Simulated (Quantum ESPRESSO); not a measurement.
# LaS: energy against volume and a worked fit

Symmetry: Fm-3m, No. 225, cubic system. Conventional cell: a = 5.854 Å, b = 5.854 Å, c = 5.854 Å, α = 90.00°, β = 90.00°, γ = 90.00°. La (site symmetry m-3m) has 6 S at 2.93 Å as nearest neighbours. S (site symmetry m-3m) is surrounded by 6 La at 2.93 Å.

The cell was scaled at fixed shape and fractions and run with Quantum ESPRESSO, PseudoDojo 0.4.1 SR PBEsol standard, cutoff 1497 eV; PBEsol, k mesh 8 × 8 × 8 on the cell of 2 atoms, fermi-dirac occupations of 0.05 eV, no spin polarisation, no spin-orbit coupling. Energies are those that the program minimises, any entropy of the smearing included. For a metal such a mesh isn't converged to the digits shown.

```tsv
V (Å³/atom)	energy over the lowest row (meV/atom)
23.5720	9.03
24.0735	1.39
24.5750	0.00
25.0766	4.20
25.5781	13.39
26.0796	?
26.5812	44.64
```

Task: Fit the third-order Birch-Murnaghan form, give V0, B0 and B′, and predict the energy left open.

Result: With y = (V0/V)^(2/3), E = E0 + (9 V0 B0/16) [(y - 1)³ B′ + (y - 1)² (6 - 4y)]. Least squares through the rows shown give V0 = 24.4411 Å³/atom, E0 = -0.20 meV, B0 = 89.54 GPa (1 eV/Å³ = 160.218 GPa) and B′ = 4.54, with a largest miss of 0.00 meV. At V = 26.0796 the form with these constants gives 27.03 meV; the run gave 27.03 meV an atom. Measured volume: 25.05 Å³/atom (arxiv:cond-mat/0701778), so the fit lies -2.4 % from it. The runs are for a static lattice.

Timing: the PBEsol equation of state behind this (2 atoms in its input) took 13 min of wall time on one thread of Arm Neoverse V1. Launch command: `OMP_NUM_THREADS=1 pw.x -in pw.in > pw.out`. The host was shared with other jobs, which can slow a run. Quantum ESPRESSO was version 7.5.
